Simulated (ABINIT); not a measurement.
MnSe:

```
CELL_PARAMETERS angstrom
0.00000 2.73429 2.73429
2.73429 0.00000 2.73429
2.73429 2.73429 0.00000
ATOMIC_POSITIONS crystal
Se 0.50000 0.50000 0.50000
Mn 0.00000 0.00000 0.00000
```

The cell is a database's computed one.

- Program: ABINIT 10.8.3 (patched build)
- Task: relaxation of cell and atoms
- Functional: PBEsol
- Potentials or basis: PseudoDojo NC SR PBEsol v0.4.1 standard
- Cutoff: 1306 eV
- k mesh: 6 × 6 × 6
- Occupations: fermi-dirac, width 0.05 eV
- Spin: collinear spin, ferromagnetic start
- Starting moments: [0.0, 4.0] μB

At the start: pressure -6.2 GPa; volume 20.44 Å³/atom.

Question: Where does the relaxation end?

Answer: Over 6 steps the energy falls by 52.1 meV/atom and the volume is 18.17 Å³/atom (-11.1 %); space group Fm-3m (No. 225, to 0.05 Å); moment 4.45 μB per cell.

The path:
| step | energy change (eV) | largest force (eV/Å) | pressure (GPa) | volume (Å³) |
| --- | --- | --- | --- | --- |
| 1 | 0.0000 | 0.0000 | -6.24 | 40.89 |
| 2 | -0.0285 | 0.0000 | -5.51 | 40.11 |
| 3 | -0.0964 | 0.0000 | 2.61 | 35.35 |
| 4 | -0.1032 | 0.0000 | -0.89 | 36.71 |
| 5 | -0.1043 | 0.0000 | -0.05 | 36.36 |
| 6 | -0.1043 | 0.0000 | 0.00 | 36.34 |

Final structure:
```
CELL_PARAMETERS angstrom
0.00000 2.62885 2.62885
2.62885 0.00000 2.62885
2.62885 2.62885 0.00000
ATOMIC_POSITIONS crystal
Se 0.50000 0.50000 0.50000
Mn 0.00000 0.00000 0.00000
```

Caveat: a cell with one magnetic atom can't hold antiferromagnetic order, which such compounds often take.

Run time: a run of the PBEsol cell relaxation behind this (2 atoms in its input) took 3.3 min of wall time on 4 MPI ranks of Intel Xeon 6975P-C (Granite Rapids). The command was `mpirun --bind-to none -np 4 abinit run.abi > log 2>&1`. The host was shared with other jobs.
